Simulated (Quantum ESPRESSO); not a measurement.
Mn3Si:

```
CELL_PARAMETERS angstrom
0.00000 2.86100 2.86100
2.86100 0.00000 2.86100
2.86100 2.86100 0.00000
ATOMIC_POSITIONS crystal
Mn 0.75000 0.75000 0.75000
Mn 0.25000 0.25000 0.25000
Mn 0.50000 0.50000 0.50000
Si 0.00000 0.00000 0.00000
```

Base run:

- Program: Quantum ESPRESSO 7.5
- Functional: PBEsol
- Potentials or basis: GBRV 1.5 PBEsol
- Cutoff: 612 eV
- Density cutoff: 4898 eV
- k mesh: 7 × 7 × 7
- Occupations: fermi-dirac, width 0.05 eV
- Spin: collinear spin, ferromagnetic start
- Starting moments: [4.0, 4.0, 4.0, 0.0] μB
- Hubbard terms: Mn d U = 6 eV

Its results: band gap on the k mesh none (metal or under the smearing width); pressure 49.8 GPa; net moment 11.50 μB per cell; site moments Mn +3.63, +4.04; Si -0.19 μB.

After a change of settings the same cell gave: band gap on the k mesh none (metal or under the smearing width); pressure 65.2 GPa; net moment 12.29 μB per cell; site moments Mn +3.90, +4.17; Si -0.16 μB. Which change was it?
A. hubbard terms from Mn d U = 6 eV to Mn d U = 8 eV
B. hubbard terms from Mn d U = 6 eV to none
C. hubbard terms from Mn d U = 6 eV to Mn d U = 1 eV

A.

Caveats: the pressure on the cell as given is tens of GPa; the U is typed as a test and isn't derived for this compound.

Cost: 8 timed runs behind this (inputs of 4 atoms) took 1.9 to 4.5 min of wall time each (median 2 min), on 2 MPI ranks of Arm Neoverse V2. The hosts were shared with other jobs.
